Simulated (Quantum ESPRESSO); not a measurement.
# BAs (F-43m): phonons against volume

Wanted: mode Grüneisen parameters of BAs and a free-energy fit over volumes.

Measurements to reproduce:
- volume expansion coefficient 11.55 1e-6/K near room temperature (given in “Basic Physical Properties of Cubic Boron Arsenide (three times its linear coefficient)”, 2019, arxiv:1911.11281)
- volume expansion coefficient 10.8 1e-6/K near room temperature (given in “Thermal expansion coefficients of high thermal conducting BAs and BP materials (three times its linear coefficient)”, 2019, arxiv:1906.04101)

Calculated with Quantum ESPRESSO 7.5; DFT LDA, scalar-relativistic, plane waves, GBRV ultrasoft pseudopotentials.

## (1) Starting point

The structure is cubic, space group F-43m (No. 216). Conventional cell: a = 4.777 Å, b = 4.777 Å, c = 4.777 Å, α = 90.00°, β = 90.00°, γ = 90.00°. B has 4 As at 2.07 Å nearest. Nearest to As lie 4 B at 2.07 Å. Farther neighbours are not listed.

## (2) A first coarse run

Before spending time, one coarse run tells the gap and the pressure of the starting cell.

The input, probe.in:

```
&CONTROL
  calculation = 'scf'
  prefix      = 'x'
  outdir      = './tmp'
  pseudo_dir  = './pseudo'
  tprnfor     = .true.
  tstress     = .true.
  verbosity   = 'high'
/
&SYSTEM
  ibrav       = 0
  nat         = 2
  ntyp        = 2
  ecutwfc     = 40.0
  ecutrho     = 240.0
  occupations = 'smearing'
  smearing    = 'gaussian'
  degauss     = 0.01
/
&ELECTRONS
  conv_thr         = 1.0d-07
  mixing_beta      = 0.7
  electron_maxstep = 100
/
ATOMIC_SPECIES
 B      10.8100  B.upf
 As     74.9216  As.upf
CELL_PARAMETERS angstrom
     0.000000000    2.388500000    2.388500000
     2.388500000    0.000000000    2.388500000
     2.388500000    2.388500000    0.000000000
ATOMIC_POSITIONS crystal
 B      0.000000000   0.000000000   0.000000000
 As     0.250000000   0.250000000   0.250000000
K_POINTS automatic
 6 6 6 0 0 0
```

On the command line:

```bash
$ OMP_NUM_THREADS=1 mpirun -n 8 pw.x -nk 8 -in probe.in > probe.out
```

The log of the run:

```text
Program PWSCF v.7.5

     This program is part of the open-source Quantum ESPRESSO suite
     for quantum simulation of materials; please cite
         "P. Giannozzi et al., J. Phys.:Condens. Matter 21 395502 (2009);
         "P. Giannozzi et al., J. Phys.:Condens. Matter 29 465901 (2017);
         "P. Giannozzi et al., J. Chem. Phys. 152 154105 (2020);
     in publications or presentations arising from this work. More details at

     Message from routine setup:
     using ibrav=0 with symmetry is DISCOURAGED, use correct ibrav instead

     G-vector sticks info
     --------------------
     sticks:   dense  smooth     PW     G-vecs:    dense   smooth      PW
     Sum         673     439    151                11575     6231    1139

     Using Slab Decomposition

     bravais-lattice index     =            0
     lattice parameter (alat)  =       6.3832  a.u.
     unit-cell volume          =     183.9087 (a.u.)^3
     number of atoms/cell      =            2
     number of atomic types    =            2
     number of electrons       =         8.00
     number of Kohn-Sham states=            8
     kinetic-energy cutoff     =      40.0000  Ry
     charge density cutoff     =     240.0000  Ry
     scf convergence threshold =      1.0E-07
     mixing beta               =       0.7000
     number of iterations used =            8  plain     mixing
     Exchange-correlation= SLA  PZ   NOGX NOGC
                           (   1   1   0   0   0   0   0)

     celldm(1)=   6.383210  celldm(2)=   0.000000  celldm(3)=   0.000000
     celldm(4)=   0.000000  celldm(5)=   0.000000  celldm(6)=   0.000000

     crystal axes: (cart. coord. in units of alat)
               a(1) = (   0.000000   0.707107   0.707107 )
               a(2) = (   0.707107   0.000000   0.707107 )
               a(3) = (   0.707107   0.707107   0.000000 )

     reciprocal axes: (cart. coord. in units 2 pi/alat)
               b(1) = ( -0.707107  0.707107  0.707107 )
               b(2) = (  0.707107 -0.707107  0.707107 )
               b(3) = (  0.707107  0.707107 -0.707107 )

     PseudoPot. # 1 for B  read from file:
     ./pseudo/B.upf
     Pseudo is Ultrasoft + core correction, Zval =  3.0
     Using radial grid of  781 points,  4 beta functions with:
                l(1) =   0
                l(2) =   0
                l(3) =   1
                l(4) =   1
     Q(r) pseudized with  8 coefficients,  rinner =    1.100   1.100   1.100

     PseudoPot. # 2 for As read from file:
     ./pseudo/As.upf
     Pseudo is Ultrasoft + core correction, Zval =  5.0
     Using radial grid of  875 points,  6 beta functions with:
                l(1) =   0
                l(2) =   0
                l(3) =   1
                l(4) =   1
                l(5) =   2
                l(6) =   2
     Q(r) pseudized with  8 coefficients,  rinner =    1.300   1.300   1.300
                                                       1.300   1.300

     atomic species   valence    mass     pseudopotential
     B                 3.00    10.81000     B ( 1.00)
     As                5.00    74.92160     As( 1.00)

     24 Sym. Ops. (no inversion) found

                                    s                        frac. trans.

      isym =  1     identity

 cryst.   s( 1) = (     1          0          0      )
                  (     0          1          0      )
                  (     0          0          1      )

 cart.    s( 1) = (  1.0000000 -0.0000000  0.0000000 )
                  ( -0.0000000  1.0000000  0.0000000 )
                  ( -0.0000000  0.0000000  1.0000000 )

      isym =  2     180 deg rotation - cart. axis [0,0,1]

 cryst.   s( 2) = (     0          1         -1      )
                  (     1          0         -1      )
                  (     0          0         -1      )

 cart.    s( 2) = ( -1.0000000  0.0000000  0.0000000 )
                  (  0.0000000 -1.0000000  0.0000000 )
                  (  0.0000000 -0.0000000  1.0000000 )

      isym =  3     180 deg rotation - cart. axis [0,1,0]

 cryst.   s( 3) = (     0         -1          1      )
                  (     0         -1          0      )
                  (     1         -1          0      )

 cart.    s( 3) = ( -1.0000000 -0.0000000 -0.0000000 )
                  (  0.0000000  1.0000000 -0.0000000 )
                  (  0.0000000  0.0000000 -1.0000000 )

      isym =  4     180 deg rotation - cart. axis [1,0,0]

 cryst.   s( 4) = (    -1          0          0      )
                  (    -1          0          1      )
                  (    -1          1          0      )

 cart.    s( 4) = (  1.0000000  0.0000000 -0.0000000 )
                  ( -0.0000000 -1.0000000 -0.0000000 )
                  ( -0.0000000 -0.0000000 -1.0000000 )

      isym =  5     120 deg rotation - cart. axis [-1,-1,-1]

 cryst.   s( 5) = (     0          0          1      )
[...]
cart.    s( 5) = (  0.0000000  1.0000000 -0.0000000 )
[...]
isym =  6     120 deg rotation - cart. axis [-1,1,1]

 cryst.   s( 6) = (     1         -1          0      )
[...]
cart.    s( 6) = ( -0.0000000 -1.0000000 -0.0000000 )
[...]
isym =  7     120 deg rotation - cart. axis [1,1,-1]

 cryst.   s( 7) = (    -1          1          0      )
[...]
cart.    s( 7) = ( -0.0000000  1.0000000  0.0000000 )
[...]
isym =  8     120 deg rotation - cart. axis [1,-1,1]

 cryst.   s( 8) = (     0          0         -1      )
[...]
cart.    s( 8) = (  0.0000000 -1.0000000  0.0000000 )
[...]
isym =  9     120 deg rotation - cart. axis [1,1,1]

 cryst.   s( 9) = (     0          1          0      )
[...]
cart.    s( 9) = ( -0.0000000  0.0000000  1.0000000 )
[...]
isym = 10     120 deg rotation - cart. axis [-1,1,-1]

 cryst.   s(10) = (    -1          0          1      )
[...]
cart.    s(10) = (  0.0000000 -0.0000000  1.0000000 )
[...]
isym = 11     120 deg rotation - cart. axis [1,-1,-1]

 cryst.   s(11) = (     1          0         -1      )
[...]
cart.    s(11) = (  0.0000000  0.0000000 -1.0000000 )
[...]
isym = 12     120 deg rotation - cart. axis [-1,-1,1]

 cryst.   s(12) = (     0         -1          0      )
[...]
cart.    s(12) = ( -0.0000000 -0.0000000 -1.0000000 )
[...]
isym = 13     inv. 180 deg rotation - cart. axis [1,1,0]

[...]
occupation numbers
     1.0000   1.0000   1.0000   1.0000   0.0000   0.0000   0.0000   0.0000

          k = 0.1179 0.1179-0.1179 (   791 PWs)   bands (ev):

    -6.5724   5.4212   7.6945   7.6945  11.6594  12.5258  12.5258  15.0525

     occupation numbers
     1.0000   1.0000   1.0000   1.0000   0.0000   0.0000   0.0000   0.0000

          k = 0.2357 0.2357-0.2357 (   769 PWs)   bands (ev):

    -5.3137   1.6470   6.8658   6.8658  11.2337  13.1855  13.1855  17.0193

     occupation numbers
     1.0000   1.0000   1.0000   1.0000   0.0000   0.0000   0.0000   0.0000

          k =-0.3536-0.3536 0.3536 (   778 PWs)   bands (ev):

    -4.1745  -0.3859   6.5630   6.5630  11.0660  13.1331  13.1331  17.1794

     occupation numbers
     1.0000   1.0000   1.0000   1.0000   0.0000   0.0000   0.0000   0.0000

          k = 0.2357 0.0000-0.0000 (   793 PWs)   bands (ev):

    -6.4205   6.1084   6.6630   6.6630  10.5796  13.9982  13.9982  14.0366

     occupation numbers
     1.0000   1.0000   1.0000   1.0000   0.0000   0.0000   0.0000   0.0000

          k = 0.3536 0.1179-0.1179 (   795 PWs)   bands (ev):

    -5.4151   2.9176   5.7498   5.8624  11.0644  13.6731  14.7914  15.0904

     occupation numbers
     1.0000   1.0000   1.0000   1.0000   0.0000   0.0000   0.0000   0.0000

          k =-0.2357-0.4714 0.4714 (   792 PWs)   bands (ev):

    -4.0083   0.2004   4.7249   5.7912  11.3735  13.9157  14.7317  16.6228

     occupation numbers
     1.0000   1.0000   1.0000   1.0000   0.0000   0.0000   0.0000   0.0000

          k =-0.1179-0.3536 0.3536 (   792 PWs)   bands (ev):

    -4.4444   0.9249   4.3293   6.4488  11.8768  13.9991  14.0528  16.9777

     occupation numbers
     1.0000   1.0000   1.0000   1.0000   0.0000   0.0000   0.0000   0.0000

          k = 0.0000-0.2357 0.2357 (   791 PWs)   bands (ev):

[...]
occupation numbers
[...]
k = 0.4714 0.0000-0.0000 (   797 PWs)   bands (ev):

[...]
occupation numbers
[...]
k =-0.1179-0.5893 0.5893 (   779 PWs)   bands (ev):

[...]
occupation numbers
[...]
k =-0.0000-0.4714 0.4714 (   792 PWs)   bands (ev):

[...]
occupation numbers
[...]
k =-0.7071 0.0000 0.0000 (   790 PWs)   bands (ev):

    -2.9015  -0.0530   4.3026   4.3026   9.6985   9.7870  19.6653  19.6653

     occupation numbers
     1.0000   1.0000   1.0000   1.0000   0.0000   0.0000   0.0000   0.0000

          k =-0.2357-0.4714 0.7071 (   781 PWs)   bands (ev):

    -4.2442   1.6676   3.4958   5.1562  12.1151  13.5342  14.2295  17.3924

     occupation numbers
     1.0000   1.0000   1.0000   1.0000   0.0000   0.0000   0.0000   0.0000

          k =-0.1179-0.3536 0.5893 (   780 PWs)   bands (ev):

    -3.2393   0.3989   2.9562   4.5029  12.6588  13.6015  15.8078  17.2480

     occupation numbers
     1.0000   1.0000   1.0000   1.0000   0.0000   0.0000   0.0000   0.0000

          k =-0.7071 0.2357 0.0000 (   772 PWs)   bands (ev):

    -2.7819   0.2835   3.2112   3.3981  12.1344  12.2865  17.0330  17.2041

     occupation numbers
     1.0000   1.0000   1.0000   1.0000   0.0000   0.0000   0.0000   0.0000

     the Fermi energy is     8.9632 ev

!    total energy              =     -46.19060100 Ry
     estimated scf accuracy    <       0.00000002 Ry
     smearing contrib. (-TS)   =      -0.00000000 Ry
     internal energy E=F+TS    =     -46.19060100 Ry

     The total energy is F=E-TS. E is the sum of the following terms:
     one-electron contribution =       6.63207277 Ry
     hartree contribution      =       1.24949174 Ry
     xc contribution           =     -34.13874682 Ry
     ewald contribution        =     -19.93341868 Ry

     convergence has been achieved in   6 iterations

     Forces acting on atoms (cartesian axes, Ry/au):

     atom    1 type  1   force =    -0.00000000   -0.00000000    0.00000000
     atom    2 type  2   force =     0.00000000    0.00000000   -0.00000000
     The non-local contrib.  to forces
     atom    1 type  1   force =     0.00000000    0.00000000    0.00000000
     atom    2 type  2   force =     0.00000000    0.00000000   -0.00000000
     The ionic contribution  to forces
     atom    1 type  1   force =    -0.00000000    0.00000000    0.00000000
     atom    2 type  2   force =    -0.00000000    0.00000000   -0.00000000
     The local contribution  to forces
     atom    1 type  1   force =     0.00000000    0.00000000    0.00000000
     atom    2 type  2   force =     0.00000000    0.00000000    0.00000000
     The core correction contribution to forces
     atom    1 type  1   force =     0.00000000    0.00000000   -0.00000000
     atom    2 type  2   force =     0.00000000    0.00000000    0.00000000
     The Hubbard contrib.    to forces
     atom    1 type  1   force =     0.00000000    0.00000000    0.00000000
     atom    2 type  2   force =     0.00000000    0.00000000    0.00000000
     The SCF correction term to forces
     atom    1 type  1   force =     0.00000000   -0.00000000    0.00000000
     atom    2 type  2   force =     0.00000000   -0.00000000   -0.00000000

     Total force =     0.000000     Total SCF correction =     0.000000

     Computing stress (Cartesian axis) and pressure

          total   stress  (Ry/bohr**3)                   (kbar)     P=      -25.50
  -0.00017333   0.00000000   0.00000000          -25.50        0.00        0.00
   0.00000000  -0.00017333   0.00000000            0.00      -25.50        0.00
   0.00000000   0.00000000  -0.00017333            0.00        0.00      -25.50

     kinetic stress (kbar)   4353.52     -0.00      0.00
                               -0.00   4353.52     -0.00
                                0.00     -0.00   4353.52

     local   stress (kbar)   6863.83     -0.00     -0.00
                               -0.00   6863.83     -0.00
                               -0.00     -0.00   6863.83

     nonloc. stress (kbar)  -4213.38      0.00      0.00
                                0.00  -4213.38     -0.00
                                0.00     -0.00  -4213.38

     hartree stress (kbar)    333.15      0.00      0.00
                                0.00    333.15      0.00
                                0.00      0.00    333.15

     exc-cor stress (kbar)  20853.95      0.00      0.00
                                0.00  20853.95      0.00
                                0.00      0.00  20853.95

     corecor stress (kbar) -22901.77      0.00      0.00
                                0.00 -22901.77      0.00
                                0.00      0.00 -22901.77

     ewald   stress (kbar)  -5314.79      0.00      0.00
                                0.00  -5314.79      0.00
                                0.00      0.00  -5314.79

     hubbard stress (kbar)      0.00      0.00      0.00
                                0.00      0.00      0.00
                                0.00      0.00      0.00

     DFT-D   stress (kbar)      0.00      0.00      0.00
[...]
XDM     stress (kbar)      0.00      0.00      0.00
[...]
dft-nl  stress (kbar)      0.00      0.00      0.00
                                0.00      0.00      0.00
                                0.00      0.00      0.00

     TS-vdW  stress (kbar)      0.00      0.00      0.00
                                0.00      0.00      0.00
                                0.00      0.00      0.00

     MDB     stress (kbar)      0.00      0.00      0.00
                                0.00      0.00      0.00
                                0.00      0.00      0.00

     3D-RISM stress (kbar)      0.00      0.00      0.00
                                0.00      0.00      0.00
                                0.00      0.00      0.00

     Writing all to output data dir ./tmp/x.save/ :
     XML data file, charge density, pseudopotentials, collected wavefunctions

   JOB DONE.
```

Wall time 1.2 s (8 MPI ranks of Arm Neoverse V1, shared host).

A gap read on the k-mesh alone can miss the band edges.

This step gave:

```
volume per atom   : 13.63 Å³
pressure          : -2.55 GPa
gap on the k-mesh : 1.222 eV
```

The start is under -2.5 GPa at this level and looks like an insulator or semiconductor on this mesh.

(Part 1 of 8 ends here.)

[Logs are printed without paths, hosts, clocks, repeated set-up lines and the standing remarks that a program may print on its own settings, such as how far it seeks lower states.]

[Hosts, paths, dates, database ids (printed as entryN), source tags and the programs' standing remarks are cut or masked in the printed files.]

[A step with changed settings may run another functional than the one named; its input shows which.]

[Of the runs on displaced cells, only some may be shown.]
